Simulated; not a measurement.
Step by step: TaAgO$_{3}$, relaxation of cell and atoms

Theory: DFT, PBE, all-electron LAPW, scalar-relativistic.

Command: `dft run input.yaml --threads 2 --pin off --max-ram 5120MiB --backend cpu --events-out ev --progress --plain --runs-dir out` The run took 120 s on 2 threads of Intel(R) Xeon(R) Processor @ 2.70GHz, on a shared host, peak memory 0.65 GiB.

```yaml
crystal:
  lattice:
    - [4.1032959011, 0.0, 0.0]
    - [0.0, 4.1032959011, 0.0]
    - [0.0, 0.0, 4.1032959011]
  atoms:
    - { symbol: Ta, position: [0.0, 0.0, 0.0] }
    - { symbol: Ag, position: [0.5, 0.5, 0.5] }
    - { symbol: O, position: [0.0, 0.0, 0.5] }
    - { symbol: O, position: [0.0, 0.5, 0.0] }
    - { symbol: O, position: [0.5, 0.0, 0.0] }
kpoints:
  mp_grid: { grid: [6, 6, 6] }
scf:
  occupations: { method: fermi_dirac, width: 0.02 }
hamiltonian:
  xc: pbe
  pseudopotentials: { kind: all_electron, lapw: { basis_error: 0.001 } }
output:
  forces: true
  stress: true
relax:
  f_tol: 0.005
  max_steps: 80
  cell: {}
```

No spin–orbit coupling, which matters for the heavy atoms here.

Structure from Materials Project entry mp-1187189 (possibly hypothetical). The listed cell was then made from it by scaling, straining or moving an atom.

Each frame lists the cell vectors (Å), then Cartesian positions (Å); symmetry keeps all forces zero. Free energies count from the first step, -575372.7112 eV.

The walk took 5 evaluations in all; steps that aren't listed are left out.

Step 1: E = 0.0 meV, P = -13.68 GPa

```
cell 4.1033 0.0000 0.0000 0.0000 4.1033 0.0000 0.0000 0.0000 4.1033
Ta    0.0000    0.0000    0.0000
Ag    2.0516    2.0516    2.0516
O     0.0000    0.0000    2.0516
O     0.0000    2.0516    0.0000
O     2.0516    0.0000    0.0000
```

Step 2: E = -219.2 meV, P = 5.70 GPa

```
cell 3.9584 0.0000 0.0000 0.0000 3.9584 0.0000 0.0000 0.0000 3.9584
Ta    0.0000    0.0000    0.0000
Ag    1.9792    1.9792    1.9792
O     0.0000    0.0000    1.9792
O     0.0000    1.9792    0.0000
O     1.9792    0.0000    0.0000
```

Step 3: E = -247.6 meV, P = -0.80 GPa

```
cell 3.9989 0.0000 0.0000 0.0000 3.9989 0.0000 0.0000 0.0000 3.9989
Ta    0.0000    0.0000    0.0000
Ag    1.9994    1.9994    1.9994
O     0.0000    0.0000    1.9994
O     0.0000    1.9994    0.0000
O     1.9994    0.0000    0.0000
```

**Question.** How does the relaxation end?

**Answer.** It converges, with a = 3.994 Å, b = 3.994 Å, c = 3.994 Å, α = 90.00°, β = 90.00°, γ = 90.00° (conventional cell, space group Pm-3m). The last solve (on a basis chosen afresh for the final cell, so its energy is not quite comparable) gives E = -248.2 meV, P = -0.04 GPa:
```
cell 3.9938 0.0000 0.0000 0.0000 3.9938 0.0000 0.0000 0.0000 3.9938
Ta    0.0000    0.0000    0.0000
Ag    1.9969    1.9969    1.9969
O     0.0000    0.0000    1.9969
O     0.0000    1.9969    0.0000
O     1.9969    0.0000    0.0000
```
